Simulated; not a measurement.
# Defect calculation, host AlGaN₂

The calculation used DFT PBE, scalar-relativistic, plane waves, PAW. (420 eV cutoff, 2×2×2 k-mesh, shifted by half a step, Gaussian smearing of 0.01 eV, collinear spin in charge 0 alone)

Host crystal, relaxed:

```
Al Ga N
1.0
     3.16827    0.00000    0.00000
     0.00000    3.16827    0.00000
     0.00000    0.00000    4.46314
Al Ga N
1 1 2
Direct
  0.50000 0.50000 0.50000
  0.00000 0.00000 0.00000
  0.50000 0.00000 0.73827
  0.00000 0.50000 0.26173
```

Supercell of 32 atoms, rows in host cell vectors: 0 -2 1; 0 2 1; -2 0 -1. Atoms relax at the host's cell from a start displaced at random by 0.05 Å near the defect, so other minima may exist. The cell is small, so energies carry finite-size errors of tenths of an eV. The host's Kohn–Sham gap is 2.65 eV. Atoms are taken from and returned to the elements' standard states. Charged cells are corrected for image charges with the computed static dielectric tensor (mean 9.6) and aligned with the host's potential at far atoms (alignment terms reach 0.18 eV; the program doubts the alignment in some charges, where it is up to 0.18 eV). No band-filling term is added, and the Fermi level counts from the host's valence band top.

The defect is a foreign atom on an Al site at (0.500, 0.500, 0.500) of the host cell.

```tsv
charge	E_f at the valence band top (eV)	over the neutral state (eV)	moment (μB)	largest move (Å)	atoms near the site
+1	-1.14	-3.50	0.00	0.11	4 N at 1.80 Å
0	2.36	0.00	0.50	0.12	4 N at 1.79 Å
-1	6.37	4.01	0.00	0.12	4 N at 1.79 Å
```

Among the charges computed the stable one is +1 at the valence band top and stays so across the gap. In charge 0, -1 the extra carrier would gain by moving to a band edge of the host, so it isn't bound in the gap. In charge 0, -1 the cell has partly filled bands: a level of the defect may be part filled, the carrier may sit in the host's bands, or levels may cross between the k points, so transitions that involve it are doubtful. Fractional moments come from partly filled bands of the small cell.

(1) Which element is it? Judge by the nearest distance in charge 0 and covalent radii.
A. Sn
B. In
C. Zr
D. Sc
E. Si

## Answers

(1) E. The nearest neighbour is N at 1.79 Å, and the summed covalent radii with N are 2.13 Å for In, 2.41 Å for Sc, 1.82 Å for Si, 2.10 Å for Sn, 2.46 Å for Zr, so Si fits best. Bonds can miss such sums by a tenth of an ångström or more.

Run times: 8 of the runs behind this took 1.4 to 86 s of wall time each (median 19 s), on 1 to 4 threads of Arm Neoverse N1 or Intel Xeon Platinum 8375C (Ice Lake), where recorded. Among them: PBE single point, 12 s on 4 threads; PBE relaxation (3 runs), 25 to 86 s each on 4 threads. Launch command of the longest: `dft run input.yaml --threads 4 --pin off --max-ram 10240MiB --backend cpu --events-out ev --progress --plain --runs-dir out`. The times give a sense of scale, and aren't a controlled comparison. Some machines were shared, so the times are rough. The program was a development build.
